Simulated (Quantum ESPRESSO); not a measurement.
# TaRu (Cmmm) in Quantum ESPRESSO: phonons with LDA

Aim: the phonons of TaRu with LDA.

Program: Quantum ESPRESSO 7.5. These are calculated values, not measurements. Logs are shortened: lines on timing, memory, paths and dates and some standing lists are left out, and cuts for length are marked.

## (1) The structure

It takes space group Cmmm (No. 65, orthorhombic). The conventional cell has a = 3.308 Å, b = 4.683 Å, c = 4.162 Å, α = 90.00°, β = 90.00°, γ = 90.00°. Ta (site symmetry mmm) has 4 Ru at 2.66 Å and 4 Ta at 2.87 Å as nearest neighbours. Ru (site symmetry mmm) has 4 Ta at 2.66 Å and 4 Ru at 2.87 Å as nearest neighbours.

The cell comes from a database or a generator and needn't be the stable form of this composition.

## (2) Phonons, LDA

The input, pw.in:

```
&CONTROL
  calculation = 'scf'
  prefix = 'pwscf'
  outdir = './tmp'
  pseudo_dir = './pseudo'
  tprnfor = .true.
  tstress = .true.
  disk_io = 'low'
/
&SYSTEM
  ibrav = 0
  celldm(1) = 8
  nat = 2
  ntyp = 2
  ecutwfc = 52
  ecutrho = 312
  nbnd = 22
  occupations = 'smearing'
  smearing = 'mv'
  degauss = 0.00999582
/
&ELECTRONS
  conv_thr = 4d-10
  electron_maxstep = 120
  mixing_beta = 0.5
/
ATOMIC_SPECIES
Ta   180.9479 Ta.LDA_PW-JTH.UPF
Ru   101.0700 Ru.LDA_PW-JTH.UPF
CELL_PARAMETERS alat
  0.3907296945898  -0.5531259074829   0.0000000000000
  0.3907296945898   0.5531259074829   0.0000000000000
  0.0000000000000   0.0000000000000   0.9832299356054
ATOMIC_POSITIONS crystal
Ta     0.5000000000    0.5000000000    0.5000000000
Ru     0.0000000000    0.0000000000    0.0000000000
K_POINTS automatic
10 10 7 0 0 0
```

The input, relax.in:

```
&CONTROL
  calculation = 'vc-relax'
  prefix = 'pwscf'
  outdir = './tmp'
  pseudo_dir = './pseudo'
  tprnfor = .true.
  tstress = .true.
  disk_io = 'low'
  nstep = 40
  forc_conv_thr = 0.0001
  etot_conv_thr = 1d-06
/
&SYSTEM
  ibrav = 0
  celldm(1) = 8
  nat = 2
  ntyp = 2
  ecutwfc = 52
  ecutrho = 312
  nbnd = 22
  occupations = 'smearing'
  smearing = 'mv'
  degauss = 0.00999582
/
&ELECTRONS
  conv_thr = 4d-10
  electron_maxstep = 120
  mixing_beta = 0.5
/
&IONS
  ion_dynamics = 'bfgs'
/
&CELL
  cell_dynamics = 'bfgs'
  press = 0
  press_conv_thr = 0.2
/
ATOMIC_SPECIES
Ta   180.9479 Ta.LDA_PW-JTH.UPF
Ru   101.0700 Ru.LDA_PW-JTH.UPF
CELL_PARAMETERS alat
  0.3907296945898  -0.5531259074829   0.0000000000000
  0.3907296945898   0.5531259074829   0.0000000000000
  0.0000000000000   0.0000000000000   0.9832299356054
ATOMIC_POSITIONS crystal
Ta     0.5000000000    0.5000000000    0.5000000000
Ru     0.0000000000    0.0000000000    0.0000000000
K_POINTS automatic
10 10 7 0 0 0
```

The input, scf2.in:

```
&CONTROL
  calculation = 'scf'
  prefix = 'pwscf'
  outdir = './tmp'
  pseudo_dir = './pseudo'
  tprnfor = .true.
  tstress = .true.
  disk_io = 'low'
/
&SYSTEM
  ibrav = 0
  celldm(1) = 8
  nat = 2
  ntyp = 2
  ecutwfc = 52
  ecutrho = 312
  nbnd = 22
  occupations = 'smearing'
  smearing = 'mv'
  degauss = 0.00999582
/
&ELECTRONS
  conv_thr = 1d-13
  electron_maxstep = 120
  mixing_beta = 0.5
  startingpot = 'file'
  startingwfc = 'file'
/
ATOMIC_SPECIES
Ta   180.9479 Ta.LDA_PW-JTH.UPF
Ru   101.0700 Ru.LDA_PW-JTH.UPF
CELL_PARAMETERS alat
  0.3851541550745  -0.5368148408928   0.0000000000000
  0.3851541550745   0.5368148408928   0.0000000000000
  0.0000000000000   0.0000000000000   0.9682724138869
ATOMIC_POSITIONS crystal
Ta     0.5000000000    0.5000000000    0.5000000000
Ru     0.0000000000    0.0000000000    0.0000000000
K_POINTS automatic
10 10 7 0 0 0
```

The input, ph.in:

```
phonons of TaRu
&INPUTPH
  prefix = 'pwscf'
  outdir = './tmp'
  tr2_ph = 1d-18
  fildyn = 'dyn'
  niter_ph = 90
  alpha_mix(1) = 0.4
/
0.0000000000 0.0000000000 0.0000000000
```

The input, dynmat.in:

```
&INPUT
  fildyn = 'dyn'
  asr = 'crystal'
  filout = 'dynmat.disp'
  fileig = 'dynmat.eig'
/
```

Potentials or basis: JTH 2.0 LDA.

Run with:

```console
OMP_NUM_THREADS=1 pw.x -in pw.in > pw.out
OMP_NUM_THREADS=1 pw.x -in relax.in > relax.out
OMP_NUM_THREADS=1 pw.x -in scf2.in > scf2.out
OMP_NUM_THREADS=1 ph.x -in ph.in > ph.out
OMP_NUM_THREADS=1 dynmat.x -in dynmat.in > dynmat.out
```

pw.out:

```text
This program is part of the open-source Quantum ESPRESSO suite
     for quantum simulation of materials; please cite
         "P. Giannozzi et al., J. Phys.:Condens. Matter 21 395502 (2009);
         "P. Giannozzi et al., J. Phys.:Condens. Matter 29 465901 (2017);
         "P. Giannozzi et al., J. Chem. Phys. 152 154105 (2020);
     in publications or presentations arising from this work. More details at

     file Ta.LDA_PW-JTH.UPF: wavefunction(s)  5S 6S 5P 6P 5D 0D renormalized
     file Ru.LDA_PW-JTH.UPF: wavefunction(s)  4P 0P 4D 0D renormalized
     Message from routine setup:
     using ibrav=0 with symmetry is DISCOURAGED, use correct ibrav instead

     G-vector sticks info
     --------------------
     sticks:   dense  smooth     PW     G-vecs:    dense   smooth      PW
     Sum         689     467    151                20273    11027    2079

     Using Slab Decomposition

     bravais-lattice index     =            0
     lattice parameter (alat)  =       8.0000  a.u.
     unit-cell volume          =     217.5983 (a.u.)^3
     number of atoms/cell      =            2
     number of atomic types    =            2
     number of electrons       =        29.00
     number of Kohn-Sham states=           22
     kinetic-energy cutoff     =      52.0000  Ry
     charge density cutoff     =     312.0000  Ry
     scf convergence threshold =      4.0E-10
     mixing beta               =       0.5000
     number of iterations used =            8  plain     mixing
     Exchange-correlation= SLA PW NOGX NOGC
                           (   1   4   0   0   0   0   0)

     celldm(1)=   8.000000  celldm(2)=   0.000000  celldm(3)=   0.000000
     celldm(4)=   0.000000  celldm(5)=   0.000000  celldm(6)=   0.000000

     crystal axes: (cart. coord. in units of alat)
               a(1) = (   0.390730  -0.553126   0.000000 )
               a(2) = (   0.390730   0.553126   0.000000 )
               a(3) = (   0.000000   0.000000   0.983230 )

     reciprocal axes: (cart. coord. in units 2 pi/alat)
               b(1) = (  1.279657 -0.903953  0.000000 )
               b(2) = (  1.279657  0.903953 -0.000000 )
               b(3) = ( -0.000000  0.000000  1.017056 )

     PseudoPot. # 1 for Ta read from file:
     Ta.LDA_PW-JTH.UPF
     Pseudo is Projector augmented-wave + core cor, Zval = 13.0
     Generated using ATOMPAW code
     Shape of augmentation charge: SINC**2
     Using radial grid of 1120 points,  6 beta functions with:
                l(1) =   0
                l(2) =   0
                l(3) =   1
                l(4) =   1
                l(5) =   2
                l(6) =   2
     Q(r) pseudized with 0 coefficients

     PseudoPot. # 2 for Ru read from file:
     Ru.LDA_PW-JTH.UPF
     Pseudo is Projector augmented-wave + core cor, Zval = 16.0
     Generated using ATOMPAW code
     Shape of augmentation charge: SINC**2
     Using radial grid of 1080 points,  6 beta functions with:
                l(1) =   0
                l(2) =   0
                l(3) =   1
                l(4) =   1
                l(5) =   2
                l(6) =   2
     Q(r) pseudized with 0 coefficients

     atomic species   valence    mass     pseudopotential
     Ta               13.00   180.94790     Ta( 1.00)
     Ru               16.00   101.07000     Ru( 1.00)

      8 Sym. Ops., with inversion, found

   Cartesian axes

     site n.     atom                  positions (alat units)
         1        Ta     tau(   1) = (   0.3907297   0.0000000   0.4916150  )
         2        Ru     tau(   2) = (   0.0000000   0.0000000   0.0000000  )

     number of k points=   124  Marzari-Vanderbilt smearing, width (Ry)=  0.0100

     Number of k-points >= 100: set verbosity='high' to print them.

     Dense  grid:    20273 G-vectors     FFT dimensions: (  32,  32,  45)

     Smooth grid:    11027 G-vectors     FFT dimensions: (  25,  25,  40)

     Check: negative core charge=   -0.000004

     Initial potential from superposition of free atoms

     starting charge      28.9987, renormalised to      29.0000
     Starting wfcs are   36 randomized atomic wfcs

     Self-consistent Calculation

     iteration #  1     ecut=    52.00 Ry     beta= 0.50
     Davidson diagonalization with overlap
     ethr =  1.00E-02,  avg # of iterations =  4.3

     total energy              =   -1131.21943687 Ry
     estimated scf accuracy    <       0.55394208 Ry

     iteration #  2     ecut=    52.00 Ry     beta= 0.50
     Davidson diagonalization with overlap
     ethr =  1.91E-03,  avg # of iterations =  2.9

     total energy              =   -1131.14082200 Ry
     estimated scf accuracy    <       3.69402993 Ry

     iteration #  3     ecut=    52.00 Ry     beta= 0.50
     Davidson diagonalization with overlap
     ethr =  1.91E-03,  avg # of iterations =  1.9

     total energy              =   -1131.49755041 Ry
     estimated scf accuracy    <       0.00522478 Ry

     iteration #  4     ecut=    52.00 Ry     beta= 0.50
     Davidson diagonalization with overlap
     ethr =  1.80E-05,  avg # of iterations =  6.2

     total energy              =   -1131.49915807 Ry
     estimated scf accuracy    <       0.00409909 Ry

     iteration #  5     ecut=    52.00 Ry     beta= 0.50
     Davidson diagonalization with overlap
     ethr =  1.41E-05,  avg # of iterations =  1.1

     total energy              =   -1131.49960521 Ry
     estimated scf accuracy    <       0.00029104 Ry

     iteration #  6     ecut=    52.00 Ry     beta= 0.50
     Davidson diagonalization with overlap
     ethr =  1.00E-06,  avg # of iterations =  2.6

     total energy              =   -1131.49966427 Ry
     estimated scf accuracy    <       0.00009992 Ry

     iteration #  7     ecut=    52.00 Ry     beta= 0.50
     Davidson diagonalization with overlap
     ethr =  3.45E-07,  avg # of iterations =  1.0

     total energy              =   -1131.49967258 Ry
     estimated scf accuracy    <       0.00000174 Ry

     iteration #  8     ecut=    52.00 Ry     beta= 0.50
     Davidson diagonalization with overlap
     ethr =  5.99E-09,  avg # of iterations =  3.8

     total energy              =   -1131.49967362 Ry
     estimated scf accuracy    <       0.00000066 Ry

     iteration #  9     ecut=    52.00 Ry     beta= 0.50
     Davidson diagonalization with overlap
     ethr =  2.28E-09,  avg # of iterations =  1.1

     total energy              =   -1131.49967371 Ry
     estimated scf accuracy    <          5.1E-09 Ry

     iteration # 10     ecut=    52.00 Ry     beta= 0.50
     Davidson diagonalization with overlap
     ethr =  1.74E-11,  avg # of iterations =  4.8

     total energy              =   -1131.49967371 Ry
     estimated scf accuracy    <          9.0E-10 Ry

     iteration # 11     ecut=    52.00 Ry     beta= 0.50
     Davidson diagonalization with overlap
     ethr =  3.09E-12,  avg # of iterations =  2.0

     End of self-consistent calculation

     Number of k-points >= 100: set verbosity='high' to print the bands.

     the Fermi energy is    20.2100 ev

!    total energy              =   -1131.49967371 Ry
     total all-electron energy =     -1131.499674 Ry
     estimated scf accuracy    <          1.7E-10 Ry
     smearing contrib. (-TS)   =       0.00009124 Ry
     internal energy E=F+TS    =   -1131.49976496 Ry

     The total energy is F=E-TS. E is the sum of the following terms:
     one-electron contribution =     -53.99641554 Ry
     hartree contribution      =      47.88463371 Ry
     xc contribution           =     -46.61161378 Ry
     ewald contribution        =    -255.40584950 Ry
     one-center paw contrib.   =    -823.37051984 Ry

     convergence has been achieved in  11 iterations

     Forces acting on atoms (cartesian axes, Ry/au):

     atom    1 type  1   force =     0.00000000    0.00000000    0.00000000
     atom    2 type  2   force =     0.00000000    0.00000000    0.00000000

     Total force =     0.000000     Total SCF correction =     0.000000

     Computing stress (Cartesian axis) and pressure

          total   stress  (Ry/bohr**3)                   (kbar)     P=     -141.82
  -0.00089168   0.00000000   0.00000000         -131.17        0.00        0.00
   0.00000000  -0.00102743   0.00000000            0.00     -151.14        0.00
   0.00000000   0.00000000  -0.00097314            0.00        0.00     -143.15

=------------------------------------------------------------------------------=
   JOB DONE.
=------------------------------------------------------------------------------=
```

scf2.out:

```text
This program is part of the open-source Quantum ESPRESSO suite
     for quantum simulation of materials; please cite
         "P. Giannozzi et al., J. Phys.:Condens. Matter 21 395502 (2009);
         "P. Giannozzi et al., J. Phys.:Condens. Matter 29 465901 (2017);
         "P. Giannozzi et al., J. Chem. Phys. 152 154105 (2020);
[... 161 lines left out ...]
  -0.00000000  -0.00000350   0.00000000           -0.00       -0.52        0.00
   0.00000000   0.00000000  -0.00000304            0.00        0.00       -0.45

=------------------------------------------------------------------------------=
   JOB DONE.
=------------------------------------------------------------------------------=
```

Run time: 29 min. Hardware: 1 thread of Arm Neoverse V2, shared host; peak memory 0.18 GiB.

What came out:

- Free energy: -15394.9250 eV
- Relaxed volume: 15.19 Å³/atom
- Relaxed cell: a = 2.797 Å, b = 2.797 Å, c = 4.099 Å, α = 90.00°, β = 90.00°, γ = 108.68°
- Space group after relaxing (to 0.05 Å): Cmmm (No. 65)
- Pressure after relaxing: 0.0 GPa
- Band gap on the k mesh: none (metal or under the smearing width)
- Highest phonon frequency at Γ: 220 cm⁻¹

The path:
```
step  energy change (eV)  largest force (eV/Å)  pressure (GPa)  volume (Å³)
   1              0.0000                0.0000          -14.18        32.24
   2             -0.0794                0.0000            4.33        29.97
   3             -0.0878                0.0000           -0.34        30.44
   4             -0.0885                0.0000           -0.18        30.41
   5             -0.0886                0.0000            0.00        30.38
   6             -0.0886                0.0000            0.00        30.38
   7             -0.0886                0.0000            0.00        30.38
   8             -0.0886                0.0000            0.00        30.38
   9             -0.0886                0.0000            0.00        30.38
  10             -0.0886                0.0000            0.00        30.38
  11             -0.0886                0.0000            0.00        30.38
```

Final structure:
```yaml
crystal:
  lattice:
    - [1.63052, -2.27256, 0.00000]
    - [1.63052, 2.27256, 0.00000]
    - [0.00000, 0.00000, 4.09910]
  atoms:
    - { symbol: Ta, position: [0.50000, 0.50000, 0.50000] }
    - { symbol: Ru, position: [0.00000, 0.00000, 0.00000] }
```

Phonon frequencies in cm⁻¹ (negative: imaginary):
| q point | frequencies |
| --- | --- |
| (0.000, 0.000, 0.000) | 0 0 1 132 147 220 |

Optical modes at Γ, degenerate ones joined:
```tsv
cm⁻¹	components	symmetry	active in
132	1	B3u	IR
147	1	B2u	IR
220	1	B1u	IR
```

Caveat: the mesh is thin for the phonons of a metal.
